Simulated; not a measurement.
# La2Fe2Se2O3 (I4/mmm): equation of state

The task here is to estimate one member of a computed series from the others.

Method: DFT PBE+U (U_eff = 4 eV on Fe 3d), scalar-relativistic, plane waves, PAW.

These runs use a low cutoff (300 eV) and a coarse mesh on purpose, to show what cheap settings give: their numbers aren't properties of the material.

### Starting point

Symmetry: I4/mmm, No. 139, tetragonal system. The conventional cell has a = 4.129 Å, b = 4.129 Å, c = 18.986 Å, α = 90.00°, β = 90.00°, γ = 90.00°. La (site symmetry 4mm) has 4 O at 2.39 Å as nearest neighbours. Fe (site symmetry mmm) is surrounded by 2 O at 2.06 Å and 4 Se at 2.78 Å. Se (site symmetry 4mm) is surrounded by 4 Fe at 2.78 Å. Around O (site symmetry 4/mmm) lie 4 Fe at 2.06 Å. Around O (site symmetry -4m2) lie 4 La at 2.39 Å.

Coordinates:

```
CELL_PARAMETERS angstrom
-2.06429 2.06429 9.49307
2.06429 -2.06429 9.49307
2.06429 2.06429 -9.49307
ATOMIC_POSITIONS crystal
La 0.31375 0.31375 0.00000
La 0.68625 0.68625 0.00000
Fe 0.00000 0.50000 0.50000
Fe 0.50000 0.00000 0.50000
Se 0.90231 0.90231 0.00000
Se 0.09769 0.09769 0.00000
O 0.50000 0.50000 0.00000
O 0.25000 0.75000 0.50000
O 0.75000 0.25000 0.50000
```

An earlier run at PBE+U (U_eff = 4 eV on Fe 3d) left this cell at 17.979 Å³/atom and 0.00 GPa (6×6×6 mesh). The large moments point both ways and cancel.

Volume factors to run: 0.980, 1.020, 0.960, 1.040.

The first run:

Input file input.yaml:

```yaml
crystal:
  lattice:
    - [-2.0504325851, 2.0504333988, 9.4293573913]
    - [2.0504325851, -2.0504333988, 9.4293573913]
    - [2.0504325851, 2.0504333988, -9.4293573913]
  atoms:
    - { symbol: La, position: [0.3137453166, 0.3137453166, 0.0] }
    - { symbol: La, position: [0.6862546834, 0.6862546834, 0.0] }
    - { symbol: Fe, position: [0.0, 0.5, 0.5], spin: 3.65 }
    - { symbol: Fe, position: [0.5, 0.0, 0.5], spin: -3.65 }
    - { symbol: Se, position: [0.902309366, 0.902309366, 0.0] }
    - { symbol: Se, position: [0.097690634, 0.097690634, 0.0] }
    - { symbol: O, position: [0.5, 0.5, 0.0] }
    - { symbol: O, position: [0.2500001103, 0.7500001103, 0.5] }
    - { symbol: O, position: [0.7499998897, 0.2499998897, 0.5] }
basis:
  ecutwfc: 300
  ecutrho_ratio: 4
kpoints:
  mp_grid: { grid: [6, 6, 6] }
hamiltonian:
  xc: pbe
  hubbard:
    sites:
      - { species: Fe, l: d, u_eff: 4.0, starting_ns: start.occupation_matrices }
    ns_hold: { iters: 6 }
scf:
  occupations: { method: gaussian, width: 0.05 }
  lower_state_search: "off"
output:
  forces: true
  stress: true
  eigenvalues: true
  populations: true
magnetization:
  spin_polarized: true
relax:
  f_tol: 0.01
  max_steps: 40
  cell: { stress_tol: 0.1, fix: [volume] }
```

start.occupation_matrices holds the open shells' occupation matrices from the neighbouring geometry.

Command:

```bash
$ dft run input.yaml --threads 4 --pin off --max-ram 10240MiB --backend cpu --events-out ev --progress --plain --runs-dir out
```

Steps of the session up to this table: Volume × 0.980; Volume × 1.020; At 0.960 of the relaxed volume; Volume × 1.040.

One of the session's tables, all rows but one given; the rest of the session is left out.

It belongs to the step «The fit». 

```
volume (Å³/atom)  energy (meV/atom)  pressure (GPa)  gap (eV)  moment of atom 3 (μB)
          17.260               6.21            3.10      2.25                   3.30
          17.619               1.08            1.49      2.28                   3.31
          17.979               0.00            0.00      2.31                   3.32
          18.339                  ?               ?         ?                      ?
          18.698               4.99           -2.58      2.35                   3.34
```

Q: Estimate the row for volume (Å³/atom) = 18.339 from the others.

Worked estimate for «energy (meV/atom)». A straight line through the neighbours (17.979, 0.00) and (18.698, 4.99) gives 0.00 + (4.99 − 0.00) × (18.339 − 17.979) / (18.698 − 17.979) = 2.50; a parabola fitted to 3 rows on both sides gives 1.31.

As computed: energy (meV/atom): 1.19; pressure (GPa): -1.34; gap (eV): 2.34; moment of atom 3 (μB): 3.33. In «energy (meV/atom)» the line misses by +1.31 and the parabola by +0.12.

Caveats from the session: Warnings in the runs' records: cutoff below recommended, stability check not made.

Timing: 5 of the runs behind this (inputs of 9 atoms) needed 63 s to 3.9 min of wall time each (median 3.8 min), on 4 threads of Arm Neoverse V1. The hosts were shared, so the times are rough. The program was a development build.
